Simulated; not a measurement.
# MnRh (Pm-3m): spiral at q = 0

Level of theory: DFT, PBE, all-electron LAPW, scalar-relativistic.

Command: `dft run input.yaml --threads 2 --pin off --max-ram 5120MiB --backend cpu --events-out ev --progress --plain --runs-dir out`

```yaml
crystal:
  lattice:
    - [3.044, 0.0, 0.0]
    - [0.0, 3.044, 0.0]
    - [0.0, 0.0, 3.044]
  atoms:
    - { symbol: Mn, position: [0.0, 0.0, 0.0], spin: 3.5, spin_axis: [1.0, 0.0, 0.0] }
    - { symbol: Rh, position: [0.5, 0.5, 0.5], spin: 0.5, spin_axis: [1.0, 0.0, 0.0] }
magnetization:
  noncollinear: true
  spin_spiral: { q: [0.0, 0.0, 0.0] }
kpoints:
  mp_grid: { grid: [12, 12, 12] }
scf:
  occupations: { method: fermi_dirac, width: 0.05 }
  lower_state_search: "off"
hamiltonian:
  xc: pbe
  pseudopotentials: { kind: all_electron, lapw: { basis_error: 0.001 } }
output:
  eigenvalues: false
```

The program prints:

```
settings of this run that can trade accuracy for cost: output.eigenvalues: false. Do not mix this run's numbers with those of runs without the same settings; the input reference describes each key
LAPW: plane waves up to 8.526 Å⁻¹, error target 1.0e-3 eV per atom; small_component_spin mean_spin; Mn in spheres of 1.292 Å, 15 of its electrons in bands, Dirac shells []; Rh in spheres of 1.344 Å, 27 of its electrons in bands, Dirac shells [] (how accurate: hamiltonian.pseudopotentials.lapw.basis_error, Limitations)
Engine: dft
Pseudopotentials: kind: all_electron
Pseudopotential: Mn, LAPW, valence charge 15, lapw/all_electron/scalar/gaussian/Mn, Koelling and Harmon's equation, gaussian nucleus
Pseudopotential: Rh, LAPW, valence charge 27, lapw/all_electron/scalar/gaussian/Rh, Koelling and Harmon's equation, gaussian nucleus
Functional definition: PBE
  parameter kappa = 0.804
  parameter beta = 0.06672455060314922
  exchange = pbe_x(kappa = kappa, mu = beta*pi^2/3)
  correlation = pbe_c(beta = beta)
Crystal: 2 atoms, lattice volume = 28.206 Å³
Basis set: ecut = 276.94645362446965 eV, 305 PW (Γ), exchange–correlation at level 2
Bands: 52, of which v1, the nominal top of the filled ones, is band 42 counted from 1 (41 counted from 0)
Symmetry: 48 space group operations
k-points: 84 of 1728
Spin spiral: q = (0, 0, 0) of the reciprocal vectors; moments are told in the frame that turns with it, a site's in that at the site
Non-local potential: Mn, projectors of the file, none
Non-local potential: Rh, projectors of the file, none
Initial density: superposition of atomic densities (chi_scale 0.1, normalization cell)
Starting moments: Σ|m| = 4 μB on 2 of 2 sites
Initial wavefunctions: plane waves of lowest kinetic energy (no species holds an atomic orbital)
Functional: x = pbe(κ = 0.804, μ = 0.2195149727645171), c = pbe(β = 0.06672455060314922)
iter 1 solved again at ethr=1.11e-2 eV; its pass at ethr=1.00e-1 eV (dr2=4.67e0 eV) is discarded
SCF iter   1: F=—  HF=-161717.010636 eV  |F-HF|=—  |Δ(HF+E_count)|=         —  Δρ=1.01e-1  dr2=4.68e0  dr2_m=2.96e-2  ethr=1.11e-2  |M|=3.55e0 ∫|m|=3.57e0 μB  β_m=0.30  ⟨swp⟩=2.0  Hψ=29151  notcnv=0
preconditioner: auto → none  [metal: Δε(μ)=0.014 eV  Ē_g=6.148 eV  σ=0.050 eV  W_gap=0.07  n_scr=6 (ndim 8)  ℏωp=28.0 eV  f_vac=0.000  D(μ)=2.71/eV (n_scr^D=32)]
[...]
the basis was enlarged: its passes take 13.4 MiB over the memory plan, 2 of 2 planned eigensolver slots
[...]
iter 11 met the thresholds in force, and the SCF goes on: an eigenvalue changes by 0.72 meV, over its tolerance of 0.50 meV (output.eigenvalues, Limitations)
SCF iter  11: F=-161715.768935 eV  HF=-161715.768935 eV  |F-HF|=5.68e-9  |Δ(HF+E_count)|=   5.80e-7  Δρ=6.44e-6  dr2=5.44e-9  dr2_m=2.68e-9  ethr=5.52e-10  |M|=4.09e0 ∫|m|=4.16e0 μB  β_m=0.79  ⟨swp⟩=3.0  Hψ=13579  notcnv=0
SCF iter  12: F=-161715.768935 eV  HF=-161715.768935 eV  |F-HF|=5.82e-10  |Δ(HF+E_count)|=   2.59e-8  Δρ=1.55e-6  dr2=5.08e-10  dr2_m=1.55e-10  ethr=1.30e-11  |M|=4.09e0 ∫|m|=4.16e0 μB  ⟨swp⟩=3.0  Hψ=13805  notcnv=0
SCF 1 converged in 12 iterations: F = -161715.768935 eV  dr2 = 5.08e-10
SCF converged after 12 iterations
an eigenvalue changed by more than its tolerance at an iteration that met the thresholds in force, so the SCF went on 1 time: the last check found none over its tolerance
Magnetization: |M| = 4.0918 μB,  M = (+4.0918, -0.0000, +0.0000) μB
Absolute magnetization: 4.1648 μB (∫|m|)
  site 0: m = (+3.5370, -0.0000, +0.0000) μB, |m| = 3.5370 μB  (R = 1.29 Å)
  site 1: m = (+0.5350, -0.0000, +0.0000) μB, |m| = 0.5350 μB  (R = 1.34 Å)
Free energy (F): -161715.768935 eV
Harris-Foulkes:  -161715.768935 eV  (|F-HF|=5.82e-10)
Internal energy: -161715.757457 eV  (E = F + TS)
E sigma→0 (E₀):  -161715.763196 eV
Entropy (-TS):   -0.011477 eV (-5.739 meV/atom)
Fermi energy:    19.529113 eV
--- Per-component energies (eV) ---
  E_band       = -3063.451546
  E_kinetic    = 167547.499923
  E_xc         = -5205.365712
  E_electrostatic = -324057.891668  (all electrons and nuclei)
  E_smearing   = -0.011477  (= −TS)
  E_closure    = 0.000000  (closes the sum)
  E_atoms      = -161698.762906  (free atoms, spherical and without spin; not in F)
  Σ components = -161715.768935   (vs F -161715.768935, Δ=0.00e0)
  Basis errors (estimates in eV, not in F): energy 2.9e-4 per atom: plane waves 2.3e-4 (1.2e-4 summed), levels above the bands 3.3e-68, relativity 3.7e-8, radial functions 5.2e-5, core shells 3.1e-7; eigenvalues (radial functions only) 1.4e-6; not estimated: angular momenta, meshes, grids; target (lapw.basis_error) 1.0e-3; muffin-tin radii Mn 1.292 Å, Rh 1.344 Å
settings of this run that can trade accuracy for cost: output.eigenvalues: false. Do not mix this run's numbers with those of runs without the same settings; the input reference describes each key
```

Site moments (μB): Mn1 3.54, Rh2 0.54. Cell moment 4.09 μB in the turning frame.

The runs typed with the search for lower states off end where their start leads. These are results for the start and cell typed. The real compound can order otherwise, in a larger cell, or not at all, since semilocal functionals at zero temperature often overstate magnetism.

It took 120 s on 2 threads of Intel(R) Xeon(R) CPU @ 2.80GHz (Skylake/Cascade Lake), on a shared host, peak memory 1 GiB.
